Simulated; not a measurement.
Computed with an electronic-structure code, DFT PBE, scalar-relativistic, plane waves, PAW, and for the lanthanide a 4f-in-core norm-conserving potential. All cells share a 770 eV cutoff and Γ-centred k meshes spaced about 0.3 Å⁻¹ or finer (0.25 for metals, 2π included). No spin polarisation in the final relaxations.

These are static total energies at zero pressure. All come from trial cells, and lower structures may exist.

Question: These unrelaxed guesses for ErB₂ are each relaxed within their symmetry. Order them by the energy at which they end, lowest first.
1.

```
CELL_PARAMETERS angstrom
3.42767 0.00000 0.00000
-1.71384 2.96845 0.00000
0.00000 0.00000 3.68906
ATOMIC_POSITIONS crystal
Er 0.00000 0.00000 0.00000
B 0.33333 0.66667 0.50000
B 0.66667 0.33333 0.50000
```

2.

```
CELL_PARAMETERS angstrom
-2.06554 2.06554 2.36466
2.06554 -2.06554 2.36466
2.06554 2.06554 -2.36466
ATOMIC_POSITIONS crystal
Er 0.75000 0.25000 0.50000
B 0.86260 0.86260 0.00000
B 0.13740 0.13740 0.00000
```

3.

```
CELL_PARAMETERS angstrom
4.53161 0.00000 0.00000
-1.21449 4.40044 0.00000
-0.07773 -0.43207 4.55127
ATOMIC_POSITIONS crystal
Er 0.07509 0.12163 0.43408
Er 0.64322 0.32540 0.69295
B 0.00921 0.71347 0.76281
B 0.40267 0.29460 0.18472
B 0.23563 0.74935 0.47129
B 0.97251 0.76712 0.47729
```

Answer: 1 (ends in P6/mmm, AlB2 type, 0 meV/atom), 3 (ends in Cmcm, 241 meV/atom), 2 (ends in I4/mmm, 0.33 eV/atom).

With atoms moved at random, P6/mmm came back. Without a clear test, and held by symmetry: Cmcm and I4/mmm. The P6/mmm cell has the structure into which a cell as deposited in COD relaxes. Some structure types and database cells were kept out of the candidates from the start, so a known form may be missing.

The lanthanide is trivalent by construction, without f bands, f moments or other valences.

Timing: 8 of the runs behind this (inputs of 3 to 6 atoms; 1 unconverged or failed) lasted 9.7 s to 5.1 min of wall time each (median 59 s), on one thread of Arm Neoverse V2. Launch command: `dft run input.yaml --threads 1 --pin off --max-ram 2816MiB --backend cpu --events-out ev --progress --plain --runs-dir out`. The hosts were shared, and the program was a development build.
